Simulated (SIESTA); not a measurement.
The system is MgSe.

```xyz
4
Lattice="4.2215 0.0000 0.0000 -2.1107 3.6559 0.0000 0.0000 0.0000 6.8167" Properties=species:S:1:pos:R:3 pbc="T T T"
Se    0.0000    2.4373    2.5678
Se    2.1107    1.2186    5.9761
Mg    0.0000    2.4373    6.8052
Mg    2.1107    1.2186    3.3969
```

The cell comes from a database or a generator and needn't be the stable form of this composition.

Base run:

```yaml
Program: SIESTA 5.4.2
Functional: LDA
Potentials_or_basis: PseudoDojo 0.4 standard (LDA files)
Basis: DZP (energy shift 0.003 Ry; two zetas on semicore shells)
Grid_cutoff: 800 Ry
Energy_shift: 0.003 Ry
k_mesh: 7 × 7 × 4
Occupations: fermi-dirac, width 0.05 eV
Spin: no spin polarisation
```

Its results: band gap on the k mesh 2.41 eV, direct; pressure -0.7 GPa.

Problem. The run is repeated on the same cell with these changes: functional from LDA to PBEsol; potentials or basis from PseudoDojo 0.4 standard (LDA files) to PseudoDojo 0.4 standard (PBEsol files). What comes out?

Solution. Band gap on the k mesh 2.52 eV, direct; pressure 0.8 GPa.

Caveats: the basis of atomic orbitals isn't converged, which shifts pressures, moduli and gaps.

Not every run made on this cell is shown here.

Wall-clock times with 4 atoms in the input: LDA band structure, 29 s; PBEsol band structure, 32 s. They ran on one thread of Arm Neoverse V2. Launch command of the longer: `siesta MgSe.fdf > MgSe.out 2>&1`. The times give a sense of scale, and aren't a controlled comparison. The hosts were shared with other jobs.
